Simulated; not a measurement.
Method: DFT PBE, scalar-relativistic, plane waves, PAW.

Settings: cutoff 420 eV, Γ-centred mesh 14×14×10 on the computed 4-atom cell, Gaussian smearing of 0.10 eV; no spin polarisation.

Structure with the computed forces (eV/Å) in the last three columns:

```xyz
4
Lattice="5.4874 -1.6736 0.0156 5.4874 1.6736 0.0156 -2.1998 0.0000 4.3574" Properties=species:S:1:pos:R:3:forces:R:3 pbc="T T T" pressure_GPa=2.01
Li    2.8354    0.0000    2.6899    0.0360    0.0000   -0.1610
Li    5.9395    0.0000    1.6986   -0.0360    0.0000    0.1610
Mg   -0.5106    0.0000    4.0570   -0.8640    0.0000   -0.5480
Mg    9.2856    0.0000    0.3315    0.8640    0.0000    0.5480
```

Stress tensor (GPa, compression positive):

```
2.74 0.00 0.10
0.00 2.48 0.00
0.10 0.00 0.80
```

Timing: the PBE single point behind this (4 atoms in its input) took 28 s (wall time) on one thread (processor not recorded). The program was a development build.
